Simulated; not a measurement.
A (001) slab of relaxed bulk Cu (Fm-3m, 11.96 Å³/atom, gap on the mesh 0.00 eV), 3 planes in a 3×3 cell with the lowest 1 held; added atoms sit on lattice sites of the next plane. A dipole correction is on. The surface energy is the mean of the held and the free face; step energies are per length and the mean of the stripe's two steps, which run along the shortest translation of the plane; step and island energies count from the flat slab and bulk atoms.

These are results of an electronic-structure code, DFT PBE, scalar-relativistic, plane waves, PAW, not measurements.

Cutoff 420 eV, Gaussian smearing of 0.10 eV, energies at zero smearing, symmetry of each start kept, no spin polarisation.

```tsv
start	atoms	k mesh	surface energy (J/m²)	gap on the mesh (eV)	island energy (eV)
flat slab	27	5×5×1	1.49	0	-
island of 1 atom	28	5×5×1	-	0	0.55
```

Small energy differences in metals hang on the k mesh (about 10 mJ/m² or 1 to 2 meV/atom on the mesh of the relaxation).

Cost: 2 runs of about 29 core-minutes in all, on Intel Xeon 6975P-C (Granite Rapids) (shared hosts).